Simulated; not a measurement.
# CoCl2: energy against total moment

All numbers below come from an electronic-structure code, DFT PBE, scalar-relativistic, plane waves, PAW.

```
CELL_PARAMETERS angstrom
3.54001 0.00000 0.00000
-1.77001 3.06574 0.00000
0.00000 0.00000 5.97251
ATOMIC_POSITIONS crystal
Co 0.00000 0.00000 0.00000
Cl 0.66667 0.33333 0.77826
Cl 0.33333 0.66667 0.22174
```

* plane-wave cutoff: 420 eV
* Γ-centred k-mesh: 12×12×6
* occupation rule: Gaussian smearing, 0.02 eV

The total moment of the cell is held at each value, at fixed atoms.

Site moments are spin moments in atom-centred spheres that scale with the neighbour distance.

```csv
held moment (μB/cell),E above lowest (meV/atom),P (GPa),site moments (μB)
0.00,258.9,-6.2,none over 0.05
0.50,233.7,-5.9,Co +0.49
1.00,160.7,-5.2,Co +0.95
1.50,147.3,-4.0,Co +1.39
2.00,112.0,-2.5,"Co +1.80, Cl +0.07 (×2)"
2.50,60.4,-1.1,"Co +2.17, Cl +0.11 (×2)"
3.00,0.0,0.6,"Co +2.51, Cl +0.18 (×2)"
3.50,429.1,2.8,"Co +2.72, Cl +0.25 (×2)"
4.00,906.8,5.3,"Co +2.92, Cl +0.33 (×2)"
```

Cost: 9 runs of about 3.4 core-minutes in all, on Arm Neoverse V1 (shared hosts).